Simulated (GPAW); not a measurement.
Runs of GPAW 26.7.0 on TiO2. The structure is tetragonal, space group P4_2/mnm (No. 136). The conventional cell has a = 4.600 Å, b = 4.600 Å, c = 2.959 Å, α = 90.00°, β = 90.00°, γ = 90.00°. Around Ti (site symmetry mmm) lie 6 O at 1.95 to 1.98 Å. O (site symmetry m2m) is surrounded by 3 Ti at 1.95 to 1.98 Å. The cell is a database's computed one.

```csv
task,level,potentials or basis,cell,k mesh,cutoff (eV),maxiter,band path,band points,convergence,supercell,gap on the mesh (eV),pressure (GPa),largest force (eV/Å)
band structure,r2SCAN,"GPAW PAW data sets (gpaw-data 1.2.1), pw",as given,4 × 4 × 6,800,150,"GXMGZRAZ,XR,MA",100,-,-,2.22,(b),0.02
single point,LDA,"the program's PAW data sets (release 1.2.1) made for this functional, pw",as given,5 × 5 × 7,650,80,-,-,-,-,1.79,-10.9,0.10
phonons,WC,"PAW data sets generated in the run's folder for this functional, pw",relaxed,5 × 5 × 8,680,150,-,-,density=1e-06 eigenstates=1e-09,1 × 1 × 1,1.85,0.0,-
relaxation of cell and atoms,PW91+D3(BJ),"PAW data sets generated in the run's folder for this functional, pw",relaxed to 2 GPa,4 × 4 × 6,800,150,-,-,-,-,(a),1.9,0.01
```

Alike in all rows: no spin polarisation; smearing fermi-dirac 0.05 eV.

Q: Estimate the missing entries.

A: (a) 1.86; (b) 0.5.

Caveats: the cutoff is short for stress and forces, so pressures can be off by a GPa or more (some runs); an odd mesh through Γ misses points on the zone boundary, where band edges often lie (some runs); the PAW data sets were made with another functional, which shifts forces and pressure a little (some runs); the LO-TO splitting is left out (some runs); the real-space grid changes only in steps as the cell moves (some runs).

Wall times: LDA single point (6 atoms), 80 s; PW91+D3(BJ) cell relaxation (6 atoms), 2.2 min; r2SCAN band structure (6 atoms), 6.5 min; WC phonon run, 23 min. They ran on one thread of Arm Neoverse V1 or Arm Neoverse V2. Each time covers all that its run computed. The hosts were shared, so the times are rough.
